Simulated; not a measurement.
# MoPt under changes of volume

One of the cells (15.605 Å³/atom); the others are scaled copies at fixed shape and fractional positions:

```xyz
2
Lattice="2.8215 0.0000 0.0000 -1.4107 2.4435 0.0000 0.0000 0.0000 4.5271" Properties=species:S:1:pos:R:3 pbc="T T T"
Pt    0.0000    1.6290    2.2635
Mo    1.4107    0.8145    0.0000
```

The cell comes from a database or a generator and needn't be the stable form of this composition.

```yaml
Program: an electronic-structure code
Functional: PBEsol
Potentials_or_basis: built-in PAW
Cutoff: "420 eV (not typed: the program's choice for these potentials)"
k_mesh: 11 × 11 × 6
Occupations: fermi-dirac, width 0.05 eV
Spin: no spin polarisation
```

```tsv
volume (Å³/atom)	energy over the lowest point (meV/atom)	pressure (GPa)
14.669	6.25	6.6
14.981	0.00	0.0
15.293	5.75	-5.8
15.605	22.13	-10.9
15.917	47.93	-15.4
16.230	?	?
16.542	123.58	-23.0
```

**Question.** What does the run at 16.230 Å³/atom give?

**Answer.** Energy over the lowest point 82.08 meV/atom; pressure -19.5 GPa.

Worked out: A Birch-Murnaghan fit of order 3 (a polynomial in V^(-2/3)) to the other rows has its minimum at 14.98 Å³/atom with B0 = V·E''(V) = 296 GPa and B' = 4.9 at fixed shape and positions, which overstates the stiffness. It gives 82.13 meV/atom at 16.230 Å³/atom, against the run's 82.08, and -dE/dV = -19.5 GPa, against -19.5.

Energies are extrapolated to zero smearing.

Caveats: the PAW data sets come from PBE, with cores solved anew for the run's functional, which leaves a small shift of forces and pressure.

Run times: 7 timed runs behind this (PBEsol single point; inputs of 2 atoms) took 1.5 to 3.2 s of wall time each (median 2.4 s), on 2 threads of Intel Xeon at 2.7 GHz. Launch command: `dft run input.yaml --threads 2 --pin off --max-ram 5632MiB --backend cpu --events-out ev --progress --plain --runs-dir out`. The hosts were shared, and the program was a development build.
